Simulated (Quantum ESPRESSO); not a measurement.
**BaZn2As2 under changes of volume**

One of the cells (22.983 Å³/atom); the others are scaled copies at fixed shape and fractional positions:

```
Ba As Zn
1.0
    -2.05379    2.05379    6.81097
     2.05379   -2.05379    6.81097
     2.05379    2.05379   -6.81097
Ba As Zn
1 2 2
Direct
  0.00000 0.00000 0.00000
  0.36139 0.36139 0.00000
  0.63861 0.63861 0.00000
  0.25000 0.75000 0.50000
  0.75000 0.25000 0.50000
```

The cell is a database's computed one.

| Property | Result |
| --- | --- |
| Program | Quantum ESPRESSO 7.5 |
| Functional | LDA |
| Potentials or basis | GBRV 1.5 LDA |
| Cutoff | 762 eV |
| Density cutoff | 6095 eV |
| k mesh | 6 × 6 × 6 |
| Occupations | fermi-dirac, width 0.05 eV |
| Spin | no spin polarisation |

| volume (Å³/atom) | energy over the lowest point (meV/atom) | pressure (GPa) |
| --- | --- | --- |
| 21.604 | 0.00 | 0.5 |
| 22.064 | ? | ? |
| 22.523 | 4.59 | -2.2 |
| 22.983 | 12.31 | -3.3 |
| 23.443 | 23.13 | -4.4 |
| 23.902 | 36.69 | -5.2 |
| 24.362 | 52.70 | -6.0 |

Q: What does the run at 22.064 Å³/atom give?

A: Energy over the lowest point 0.35 meV/atom; pressure -0.9 GPa.

Worked out: A Birch-Murnaghan fit of order 3 (a polynomial in V^(-2/3)) to the other rows has its minimum at 21.79 Å³/atom with B0 = V·E''(V) = 69 GPa and B' = 4.6 at fixed shape and positions, which overstates the stiffness. It gives 0.34 meV/atom at 22.064 Å³/atom, against the run's 0.35, and -dE/dV = -0.8 GPa, against -0.9.

Energies are extrapolated to zero smearing.

Caveats: some runs use coarse meshes.

Cost: 7 timed runs behind this (LDA single point; inputs of 5 atoms) took 3.4 to 4.3 min of wall time each (median 4 min), on 2 MPI ranks of Intel Xeon Platinum 8259CL (Skylake/Cascade Lake). Launch command: `OMP_NUM_THREADS=1 mpirun -n 2 pw.x -nk 2 -in pw.in > pw.out`. The hosts were shared, so the times are rough.
